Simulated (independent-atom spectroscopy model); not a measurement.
**Neutron scattering length density of TiSiNi**

Material: TiSiNi, density 5.65 g/cm³ (from a cell in the Crystallography Open Database). Calculated from tabulated bound coherent scattering lengths (real part) and cross sections, with absorption scaled as 1/v; nuclear scattering only.

Wavelength 10 Å.

| Property | Result |
| --- | --- |
| Scattering length density | 2.80 × 10⁻⁶ Å⁻² |
| Critical q | 0.0119 Å⁻¹ |
| Absorption coefficient | 1.51 cm⁻¹ |
| Incoherent coefficient | 0.204 cm⁻¹ |
| N × coherent cross section (no crystal structure) | 0.428 cm⁻¹ |
| 1/e length, absorption and incoherent | 5.83 mm |
| X-ray scattering length density at Cu Kα (rₑNΣf₁, Henke) | 43.8 × 10⁻⁶ Å⁻² |
